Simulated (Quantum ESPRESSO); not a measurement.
Crystal: YSb.

```
CELL_PARAMETERS angstrom
0.00000 3.09500 3.09500
3.09500 0.00000 3.09500
3.09500 3.09500 0.00000
ATOMIC_POSITIONS crystal
Sb 0.00000 0.00000 0.00000
Y 0.50000 0.50000 0.50000
```

Base run:

```yaml
Program: Quantum ESPRESSO 7.5
Functional: LDA
Potentials_or_basis: GBRV 1.5 LDA
Cutoff: 612 eV
Density_cutoff: 4898 eV
k_mesh: 8 × 8 × 8
Occupations: fermi-dirac, width 0.05 eV
Spin: no spin polarisation
```

Its results: band gap on the k mesh none (metal or under the smearing width); pressure -4.0 GPa.

Task: The run is repeated on the same cell with these changes: functional from LDA to PBEsol; potentials or basis from GBRV 1.5 LDA to GBRV 1.5 PBEsol. What comes out?

Result: Band gap on the k mesh none (metal or under the smearing width); pressure -2.3 GPa.

Caveats: spin-orbit coupling is left out, which moves the levels of the heavy elements (some runs).

Wall time of the runs with 2 atoms in the input: PBEsol single point, 17 s on 2 MPI ranks of Arm Neoverse V1; LDA band structure, 42 s on 2 MPI ranks of Arm Neoverse V2. This isn't a like-for-like benchmark. The hosts were shared with other jobs, which can slow a run.
